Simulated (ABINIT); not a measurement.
A run of ABINIT 10.8.3 (patched build) is set up as follows.

Contents of run.py:

```python
import json, os
import numpy as np
from ase.units import GPa
from ase.calculators.abinit import Abinit, AbinitProfile
from ase.io import read

atoms = read('POSCAR')

profile = AbinitProfile(command='abinit', pp_paths=[os.path.abspath('pseudos')])
params = dict(
    pps='pawxml', xc='PBE',
    ecut=544.2277,
    pawecutdg=1088.4554,
    kptopt=1,
    ngkpt=[8, 8, 5],
    nshiftk=1,
    shiftk=[0.0, 0.0, 0.0],
    ixc=11,
    nband=20,
    occopt=3,
    tsmear=0.05,
    nstep=100,
    tolvrs=1e-09,
    prtwf=0,
    prtden=0,
)

atoms.calc = Abinit(profile=profile, directory='run', **params)
energy = atoms.get_potential_energy()
forces = atoms.get_forces()
stress = atoms.get_stress()
print(f'energy {energy:.6f} eV')
print('forces (eV/A)')
print(np.round(forces, 5))
print('stress (GPa, Voigt, tension positive)', np.round(stress / GPa, 4))
json.dump(dict(energy=energy, forces=forces.tolist(), stress=stress.tolist(), cell=atoms.cell.tolist(), frac=atoms.get_scaled_positions(wrap=False).tolist()), open('results.json', 'w'))
```

File POSCAR:

```
PtS
1.0
    3.4944617300      0.0000000000      0.0000000000
    0.0000000000      3.4944617300      0.0000000000
    0.0000000000      0.0000000000      6.1162938900
Pt S
2 2
Direct
    0.0000000000      0.5000000000      0.0000000000
    0.5000000000      0.0000000000      0.5000000000
    0.0000000000      0.0000000000      0.2500000000
    0.0000000000      0.0000000000      0.7500000000
```

Potentials or basis: JTH PAW PBE v2.0.

The run is started by

```sh
$ python run.py
```

Predict the pressure.

3.6 GPa.

What does it give for the band gap on the k mesh?

0.33 eV, direct.

Stress tensor (GPa, compression positive):
```
3.46 0.00 0.00
0.00 3.46 0.00
0.00 0.00 3.86
```

Caveat: spin-orbit coupling is left out, which moves the levels of the heavy elements; an odd mesh through Γ misses points on the zone boundary, where band edges often lie; the atomic spheres overlap.

Run time: the PBE single point behind this (4 atoms in its input) took 1.7 min on one thread of Arm Neoverse V1. The host was shared with other jobs, which can slow a run.
